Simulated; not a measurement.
Level of theory: DFT PBE, scalar-relativistic, plane waves, PAW. Settings: cutoff 420 eV, Γ-centred meshes spaced at most about 0.3 Å⁻¹, and about 0.25 Å⁻¹ or finer for metals (2π included), Gaussian smearing. No spin polarisation.

All energies are static (0 K, no zero-point motion).

**Question.** Order these relaxed structures of ScTaN₂ by energy, lowest first, with the energy over the lowest of them.
A. Space group R-3m (No. 166), trigonal, a = 3.127 Å, c = 15.516 Å. Sc has 6 N at 2.24 Å, 6 Sc at 3.13 Å and 6 Ta at 3.15 Å; Ta has 6 N at 2.20 Å, 6 Ta at 3.13 Å and 6 Sc at 3.15 Å; N is surrounded by 3 Ta at 2.20 Å and 3 Sc at 2.24 Å.
B. Space group P-3m1 (No. 164), trigonal, a = 3.076 Å, c = 5.534 Å. Sc has 6 N at 2.27 Å, 2 Ta at 2.77 Å and 6 Sc at 3.08 Å; around Ta lie 6 N at 2.23 Å, 2 Sc at 2.77 Å and 6 Ta at 3.08 Å; around N lie 3 Ta at 2.23 Å and 3 Sc at 2.27 Å.

**Answer.** A (0 meV/atom), B (267 meV/atom). Counting N atoms around Sc and Ta (those within 1.25 times the shortest such distance or 1.15 times the sum of covalent radii): A has Sc 6, Ta 6; B has Sc 6, Ta 6. Both come from invented guesses. The lowest form computed isn't among them: it has space group P6_3/mmc (No. 194), 10.8 Å³/atom, is reached from a Materials Project cell and lies 123 meV/atom below the best shown.

These runs have no spin–orbit coupling, which can matter for Ta. Cells relaxed within their symmetry can be saddle points. Some candidate types were left out of the draw beforehand, so a known form may be missing.
